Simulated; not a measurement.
# Field gradients at the nuclei of KYS$_{2}$

```yaml
crystal:
  lattice:
    - [2.02234, 1.16760, 7.31351]
    - [-2.02234, 1.16760, 7.31351]
    - [0.00000, -2.33520, 7.31351]
  atoms:
    - { symbol: K, position: [0.50000, 0.50000, 0.50000] }
    - { symbol: Y, position: [0.00000, 0.00000, 0.00000] }
    - { symbol: S, position: [0.73423, 0.73423, 0.73423] }
    - { symbol: S, position: [0.26577, 0.26577, 0.26577] }
```

Atom numbers follow the list: K1, Y2, S3, S4.

Structure from Materials Project entry mp-1006888 (possibly hypothetical), not relaxed further.

Levels of theory: DFT, r2SCAN, all-electron PAW with datasets made for the crystal, scalar-relativistic; DFT, r2SCAN, PAW with the program's default frozen-core files, scalar-relativistic.

For the crystal-made all-electron datasets (AE datasets): a Γ-centred 9×9×9 k mesh, Fermi–Dirac smearing of 0.01 eV, cutoff 220 eV (chosen by the program for this cell), no spin polarisation. PAW takes a cutoff of 500 eV at this cell (files made with PBE, cores remade for this functional). The runs share mesh, smearing and spin set-up.

No spin–orbit coupling: at heavy atoms the gradients can be off by tens of per cent for that reason.

Vzz is the principal value of largest size of the traceless field-gradient tensor, in 10²¹ V/m², and η = (Vxx − Vyy)/Vzz with |Vzz| ≥ |Vyy| ≥ |Vxx|.

```tsv
site	site symmetry	Vzz (η), AE datasets	Vzz (η), PAW
K1	-3m	-1.84 (η = 0.00)	-1.87 (η = 0.00)
Y2	-3m	2.09 (η = 0.00)	2.12 (η = 0.00)
S3	3m	-0.11 (η = 0.00)	-0.11 (η = 0.00)
```

The Cartesian tensor at Y2 from AE datasets, in 10²¹ V/m²:

```
-1.04  0.00  0.00
 0.00 -1.04  0.00
 0.00  0.00  2.09
```

Problem. Taking Q(K-39) = 0.0585 b, what quadrupole coupling constant follows at K1 from AE datasets?

Solution. Cq = eQVzz/h = 24.180 MHz × 0.0585 × (-1.84) = -2.6 MHz.

Cost: of two timed runs behind this (inputs of 4 atoms), the shorter needed 50 s of wall time and the longer 56 s, on one thread of Arm Neoverse V2. Launch command: `dft run input.yaml --threads 1 --pin off --max-ram 4096MiB --backend cpu --events-out ev --progress --plain --runs-dir out`. The hosts were shared, so the times are rough. The program was a development build.
